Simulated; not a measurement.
**ZrH2: a listed cell, distorted in several ways**

A set of self-consistent runs on ZrH2 under moves of single atoms, random distortions, other functionals, to map its energy surface near the listed cell.

The COD entry's cell or inner coordinates are ideal or old and differ from later refinements, so a difference from it is no clean test against experiment.

Computed with an electronic-structure code (DFT PBE, scalar-relativistic, plane waves, PAW, unless a step's input says otherwise).

### 1 The system as given

Symmetry: I4/mmm, No. 139, tetragonal system. The conventional cell has a = 3.520 Å, b = 3.520 Å, c = 4.449 Å, α = 90.00°, β = 90.00°, γ = 90.00°. Around Zr (site symmetry 4/mmm) lie 8 H at 2.08 Å. H (site symmetry -4m2) has 4 Zr at 2.08 Å as nearest neighbours.

Structure file:

```cif
data_structure
_symmetry_space_group_name_H-M 'P 1'
_symmetry_Int_Tables_number 1
_cell_length_a 3.3382
_cell_length_b 3.3382
_cell_length_c 3.3382
_cell_angle_alpha 116.363
_cell_angle_beta 116.363
_cell_angle_gamma 96.424
_cell_volume 27.56
loop_
_atom_site_label
_atom_site_type_symbol
_atom_site_fract_x
_atom_site_fract_y
_atom_site_fract_z
_atom_site_occupancy
Zr1 Zr 0.00000 0.00000 0.00000 1
H1 H 0.75000 0.25000 0.50000 1
H2 H 0.25000 0.75000 0.50000 1
```

The structure comes from the Crystallography Open Database.

### 2 Random moves and strain, cell strained

Against the listed cell: strain xx, yy, zz, yz, xz, xy = +1.0, +1.5, +2.0, +0.1, +0.2, -0.1 %; atoms moved by 0.15 Å root mean square, at most 0.20 Å.

input.yaml reads:

```yaml
crystal:
  lattice:
    - [-1.77484695, 1.78869439, 2.266096015]
    - [1.78418985, -1.78593601, 2.271305615]
    - [1.77157335, 1.78266241, -2.263913615]
  atoms:
    - { symbol: Zr, position: [0.0110004004, -0.0144399405, 0.0061221591] }
    - { symbol: H, position: [0.7930608647, 0.2525352965, 0.5421392045] }
    - { symbol: H, position: [0.195938735, 0.761904644, 0.4517386364] }
basis:
  ecutwfc: 420
kpoints:
  mp_grid: { grid: [14, 14, 14] }
hamiltonian:
  xc: pbe
scf:
  occupations: { method: gaussian, width: 0.1 }
output:
  forces: true
  stress: true
  eigenvalues: true
```

The program printed (excerpt; [...] marks lines left out):

```text
Warning: RAYON_NUM_THREADS=1 ignored (pool sized by the plan → 1); use --threads N
[...]
Pseudopotentials: kind: paw
Pseudopotential: Zr, paw, valence charge 12, recommended cutoff 420 eV (normal), Zr.paw
Pseudopotential: H, paw, valence charge 1, recommended cutoff 420 eV (normal), H.paw
Functional definition: PBE
[...]
Crystal: 3 atoms, lattice volume = 28.810 Å³
Basis set: ecut = 420 eV, 567 PW (Γ), exchange–correlation on 48×48×48 points (8 copies of the dense FFT grid, shifted against one another)
Bands: 11, of which v1, the nominal top of the filled ones, is band 7 counted from 1 (6 counted from 0)
Symmetry: 1 space group operations
Space group: P1 (ITA 1), of the structure as read, at distance tolerance 3.1e-5 Å
k-points: 1376 of 2744 (time reversal used)
[...]
SCF iter   1: F=—  HF=-4217.086441 eV  |F-HF|=—  |Δ(HF+E_count)|=         —  Δρ=3.29e-3  dr2=1.83e-3  ethr=1.77e-3  ⟨swp⟩=5.0  Hψ=80495  notcnv=0
[...]
SCF iter   6: F=-4217.086705 eV  HF=-4217.086705 eV  |F-HF|=2.88e-9  |Δ(HF+E_count)|=   8.78e-8  Δρ=4.58e-6  dr2=5.33e-9  ethr=7.14e-10  ⟨swp⟩=4.1  Hψ=50381  notcnv=0
[...]
SCF converged after 6 iterations
Free energy (F): -4217.086705 eV
[...]
E sigma→0 (E₀):  -4217.085025 eV
Entropy (-TS):   -0.003362 eV (-1.121 meV/atom)
Fermi energy:    12.248154 eV
[...]
--- Forces (eV/Å), atoms counted from 1 ---
  atom   1  Zr     0.25969784    -0.79835971     0.64854580
  atom   2  H     -0.09248039    -0.49521495    -0.02694380
  atom   3  H     -0.16721182     1.29356649    -0.62160252
[...]
--- Stress (GPa, compression-positive) ---
       -5.925391       0.180059      -0.385369
        0.180059       0.337452      -7.546656
       -0.385369      -7.546656      -2.886590
  P = ⅓ Tr σ = -2.8248 GPa (-28.248 kbar)
--- Band table (eV; the first three rows and the last of 1376) ---
  k-point 0: bands = ["-37.0780", "-14.8774", "-14.8661", "-14.8311", "2.7632", "10.5955", "11.8230", "12.1758", "12.5863", "13.7992", "14.8301"]
[...]
```

Wall time 37 s (1 thread of an Arm CPU, shared host); peak memory 0.82 GiB.

Sizes of the forces (eV/Å): Zr1 1.06, H2 0.50, H3 1.44.

### 3 Functional and cell changed: LDA

What differs from the listed cell: strain xx, yy, zz, yz, xz, xy = +4.1, +4.1, +4.1, +0.0, +0.0, +0.0 %.

input.yaml reads:

```yaml
crystal:
  lattice:
    - [-1.8316848, 1.8316848, 2.315103885]
    - [1.8316848, -1.8316848, 2.315103885]
    - [1.8316848, 1.8316848, -2.315103885]
  atoms:
    - { symbol: Zr, position: [0.0, 0.0, 0.0] }
    - { symbol: H, position: [0.75, 0.25, 0.5] }
    - { symbol: H, position: [0.25, 0.75, 0.5] }
basis:
  ecutwfc: 420
kpoints:
  mp_grid: { grid: [16, 16, 16] }
hamiltonian:
  xc: lda
scf:
  occupations: { method: gaussian, width: 0.1 }
output:
  forces: true
  stress: true
  eigenvalues: true
  populations: true
```

The program printed (excerpt; [...] marks lines left out):

```text
Warning: RAYON_NUM_THREADS=1 ignored (pool sized by the plan → 1); use --threads N
[...]
[... 3 set-up lines as earlier in the session ...]
Functional definition: SPW92
[...]
Crystal: 3 atoms, lattice volume = 31.069 Å³
Basis set: ecut = 420 eV, 603 PW (Γ)
Bands: 11, of which v1, the nominal top of the filled ones, is band 7 counted from 1 (6 counted from 0)
Symmetry: 16 space group operations
Space group: I4/mmm (ITA 139), of the structure as read, at distance tolerance 3.1e-5 Å
k-points: 349 of 4096
[...]
SCF iter   1: F=—  HF=-4110.458301 eV  |F-HF|=—  |Δ(HF+E_count)|=         —  Δρ=1.09e-2  dr2=2.75e-2  ethr=1.77e-3  ⟨swp⟩=5.0  Hψ=20481  notcnv=0
[...]
SCF iter   6: F=-4110.448159 eV  HF=-4110.448159 eV  |F-HF|=1.05e-10  |Δ(HF+E_count)|=   2.23e-8  Δρ=4.13e-6  dr2=1.32e-9  ethr=3.85e-10  ⟨swp⟩=2.0  Hψ=13602  notcnv=0
[...]
SCF converged after 6 iterations
Free energy (F): -4110.448159 eV
[...]
E sigma→0 (E₀):  -4110.446609 eV
Entropy (-TS):   -0.003099 eV (-1.033 meV/atom)
Fermi energy:    10.980166 eV
[...]
--- Forces (eV/Å), atoms counted from 1 ---
  atom   1  Zr    -0.00000000     0.00000000     0.00000000
  atom   2  H     -0.00000000     0.00000000     0.00000000
  atom   3  H     -0.00000000     0.00000000     0.00000000
[...]
--- Stress (GPa, compression-positive) ---
      -18.088737       0.000000      -0.000000
        0.000000     -18.088737      -0.000000
        0.000000      -0.000000     -16.946600
  P = ⅓ Tr σ = -17.7080 GPa (-177.080 kbar)
--- Band table (eV; the first three rows and the last of 349) ---
  k-point 0: bands = ["-38.3940", "-16.2578", "-16.2578", "-16.2254", "1.8738", "9.9855", "10.5390", "10.5390", "11.1382", "12.3267", "13.2678"]
[...]
--- Löwdin populations: 3 sites ---
  site symbol       q [e]
     0     Zr     11.6062
     1      H      1.1641
     2      H      1.1641
  spilling = 0.004692 (of n_electrons = 14.000000)
```

Wall time 8.4 s (1 thread of an Arm CPU, shared host); peak memory 0.38 GiB.

Per atom:

```tsv
atom	Löwdin electrons
Zr1	11.61
H2	1.16
H3	1.16
```

### 4 One atom moved

What differs from the listed cell: atom 3 (H) moved by 0.15 Å.

input.yaml reads:

```yaml
crystal:
  lattice:
    - [-1.76, 1.76, 2.2245]
    - [1.76, -1.76, 2.2245]
    - [1.76, 1.76, -2.2245]
  atoms:
    - { symbol: Zr, position: [0.0, 0.0, 0.0] }
    - { symbol: H, position: [0.75, 0.25, 0.5] }
    - { symbol: H, position: [0.2464988493, 0.7561607812, 0.5455142045] }
basis:
  ecutwfc: 420
kpoints:
  mp_grid: { grid: [14, 14, 14] }
hamiltonian:
  xc: pbe
scf:
  occupations: { method: gaussian, width: 0.1 }
output:
  forces: true
  stress: true
  eigenvalues: true
```

The program printed (excerpt; [...] marks lines left out):

```text
Warning: RAYON_NUM_THREADS=1 ignored (pool sized by the plan → 1); use --threads N
[...]
[... 4 set-up lines as earlier in the session ...]
[...]
Crystal: 3 atoms, lattice volume = 27.562 Å³
Basis set: ecut = 420 eV, 535 PW (Γ), exchange–correlation on 48×48×48 points (8 copies of the dense FFT grid, shifted against one another)
Bands: 11, of which v1, the nominal top of the filled ones, is band 7 counted from 1 (6 counted from 0)
[... 1 set-up line as earlier in the session ...]
Space group: P1 (ITA 1), of the structure as read, at distance tolerance 3.0e-5 Å
k-points: 1376 of 2744 (time reversal used)
[...]
SCF iter   1: F=—  HF=-4217.247141 eV  |F-HF|=—  |Δ(HF+E_count)|=         —  Δρ=3.00e-3  dr2=1.96e-3  ethr=1.77e-3  ⟨swp⟩=5.0  Hψ=80467  notcnv=0
[...]
SCF iter   6: F=-4217.247258 eV  HF=-4217.247258 eV  |F-HF|=3.79e-9  |Δ(HF+E_count)|=   1.68e-7  Δρ=4.45e-6  dr2=2.08e-9  ethr=4.76e-10  ⟨swp⟩=2.1  Hψ=55286  notcnv=0
[...]
SCF converged after 6 iterations
Free energy (F): -4217.247258 eV
[...]
E sigma→0 (E₀):  -4217.245838 eV
Entropy (-TS):   -0.002839 eV (-0.946 meV/atom)
Fermi energy:    12.928378 eV
[...]
--- Forces (eV/Å), atoms counted from 1 ---
  atom   1  Zr     0.51205575     0.15449846    -0.46007606
  atom   2  H      0.07834106     0.03661864    -0.08636317
  atom   3  H     -0.59040366    -0.19111811     0.54643909
[...]
--- Stress (GPa, compression-positive) ---
        3.821015      -0.106151      -3.134837
       -0.106151      -1.214951       1.063864
       -3.134837       1.063865       0.148229
  P = ⅓ Tr σ = 0.9181 GPa (9.181 kbar)
--- Band table (eV; the first three rows and the last of 1376) ---
  k-point 0: bands = ["-36.3336", "-14.0971", "-14.0896", "-14.0541", "3.2247", "11.4124", "12.4733", "12.6151", "13.2602", "14.5039", "15.6176"]
[...]
```

It took 38 s on 1 thread of an Arm CPU, shared host; peak memory 0.8 GiB.

### 5 All points side by side

```
step                                    case  energy (meV/atom)  pressure (GPa)  largest force (eV/Å)  gap on the mesh (eV)
   2  random moves and strain, cell strained               +0.0            -2.8                  1.44                  0.00
   3        functional and cell changed: LDA                n/a           -17.7                  0.00                  0.00
   4                          one atom moved              -53.6             0.9                  0.83                  0.00
```

Energies are counted from step 2, with the smearing taken to zero. Other atoms or functionals have another zero of energy (n/a). A gap of 0.00 means none on the mesh at this level.

Among the distorted cells of the listed formula and level the largest force, 1.44 eV/Å, acts on H3 in step 2. The distorted cells of the listed formula and level show no gap on the mesh.
